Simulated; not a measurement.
**⁹¹Zr nuclear quadrupole resonance in Y4Zr3O12**

Cell: a Materials Project structure (computed, not necessarily an observed phase), taken as it stands.

```cif
data_Y4Zr3O12
_symmetry_space_group_name_H-M 'P-1'
_symmetry_Int_Tables_number 2
_cell_length_a 6.3243
_cell_length_b 6.3693
_cell_length_c 6.5420
_cell_angle_alpha 99.836
_cell_angle_beta 98.502
_cell_angle_gamma 99.622
loop_
_atom_site_label
_atom_site_type_symbol
_atom_site_symmetry_multiplicity
_atom_site_Wyckoff_symbol
_atom_site_fract_x
_atom_site_fract_y
_atom_site_fract_z
Y1 Y 2 i 0.6970 0.8653 0.3907
Y2 Y 2 i 0.3875 0.6996 0.8658
Zr5 Zr 1 a 0.0000 0.0000 0.0000
Zr6 Zr 2 i 0.8489 0.3974 0.6709
O8 O 2 i 0.5864 0.4169 0.8207
O9 O 2 i 0.8287 0.5700 0.4258
O10 O 2 i 0.4107 0.8117 0.5653
O14 O 2 i 0.0234 0.6785 0.8839
O15 O 2 i 0.9215 0.0868 0.6952
O16 O 2 i 0.6861 0.9334 0.0590
```

One atom of each set is listed.

Computed with an electronic-structure code: DFT, r2SCAN, plane waves and PAW, scalar-relativistic, 500 eV cutoff, Γ-centred 4×4×4 k-points, Fermi–Dirac smearing 0.02 eV.

⁹¹Zr: I = 5/2, Q = -176.0 mb (year-2017 value). Static lattice, zero field.

Sites with a gradient: Zr5 (1 atom; 6 O at 2.07–2.17 Å); Zr6 (2 atoms; 6 O at 2.06–2.21 Å).

Problem. The simulated spectrum has lines at 9.87, 11.0, 11.6, 16.6, 20.8 MHz. Sort them into the sets that belong together, and say which site each set most likely comes from.

Solution. For I = 5/2 and η = 0 the lines are 3|C_Q|/20 and twice that; η pulls their ratio below 2. At large η the states mix, and weaker lines appear at sums of the main ones; lines under 5 % of the strongest are left out. Zr5: 11.6, 16.6 MHz (|C_Q| = 58.5 MHz, η = 0.59). Zr6: 9.87, 11.0, 20.8 MHz (|C_Q| = 40.6 MHz, η = 0.87).

The sites follow from the calculation. Like point charges on the first shell alone (each adding as 1/d³) would give the same order.

Without spin–orbit coupling (the program notes it for Zr) the gradients can shift by some per cent, and by up to a factor of two, as the program warns.

Run time: the run behind this (19 atoms in its input) took 2.2 min on one thread of Intel Xeon Platinum 8488C (Sapphire Rapids). The command was `dft run input.yaml --threads 1 --pin off --max-ram 2560MiB --backend cpu --events-out ev --progress --plain --runs-dir out`. The host was shared, so the time is rough. The program was a development build.
